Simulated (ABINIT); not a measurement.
Wanted: the native input for an ABINIT 10.8.3 (patched build) run.

- Task: band structure
- Functional: rPW86PBE
- Potentials or basis: JTH PAW PBE v2.0
- Cutoff: 599 eV
- k mesh: 8 × 8 × 8
- Occupations: fermi-dirac, width 0.05 eV
- Spin: no spin polarisation
- Fine-grid cutoff: 1197.3 eV
- Exchange and correlation inside the PAW spheres: full angular mesh (pawxcdev 0, this build's default; the released program takes 1)

The system is SnSb (Stistaite).

```xyz
2
Lattice="2.1534 1.2433 3.5737 -2.1534 1.2433 3.5737 0.0000 -2.4865 3.5737" Properties=species:S:1:pos:R:3 pbc="T T T"
Sb    0.0000    0.0000    5.3606
Sn    0.0000    0.0000    0.0000
```

One way to write it, as run:

run.abi

```
ndtset 2

pp_dirpath "./"
pseudos "Sb.GGA_PBE-JTH.xml, Sn.GGA_PBE-JTH.xml"

acell 3*1.0
rprim
     4.0693639815     2.3494483902     6.7534038148
    -4.0693639815     2.3494483902     6.7534038148
     0.0000000000    -4.6988967803     6.7534038148
ntypat 2
znucl 51 50
natom 2
typat 1 2
xred
     0.5000000000     0.5000000000     0.5000000000
     0.0000000000     0.0000000000     0.0000000000

ecut 22.0
pawecutdg 44.0

ixc -144130

occopt 3
tsmear 0.05 eV

nstep 100

iomode 3
prtwf 0
prteig 0
prtebands 0
enunit 1
prtden1 1
prtvha1 1
prtvclmb1 1
prtpot1 1

kptopt1 1
ngkpt1 8 8 8
nshiftk1 1
shiftk1 0.0 0.0 0.0
nband1 19
tolvrs1 1.0e-9

iscf2 -2
getden2 1
nband2 25
nbdbuf2 4
tolwfr2 1.0e-11
kptopt2 -2
ndivsm2 5
prteig2 1
prtvol2 -3
kptbounds2
     0.0000000000     0.0000000000     0.0000000000
     0.5000000000     0.0000000000     0.0000000000
     0.5000000000     0.2473520975    -0.2473520975
```

Potentials or basis: JTH PAW PBE v2.0.

Launch:

```console
$ abinit run.abi > log 2>&1
```

It gave:

| Item | Value |
| --- | --- |
| Pressure | 5.7 GPa |
| Band gap on the k mesh | none (metal or under the smearing width) |
| Valence electrons inside the program's atomic spheres | Sb 12.47; Sn 11.91 |

Caveat: the PAW data sets were made with another functional, which shifts forces and pressure a little; spin-orbit coupling is left out, which moves the levels of the heavy elements.

Wall time 42 s on 1 thread of AMD EPYC 9R45 96-Core Processor (Zen 5), on a shared host, peak memory 0.19 GiB.
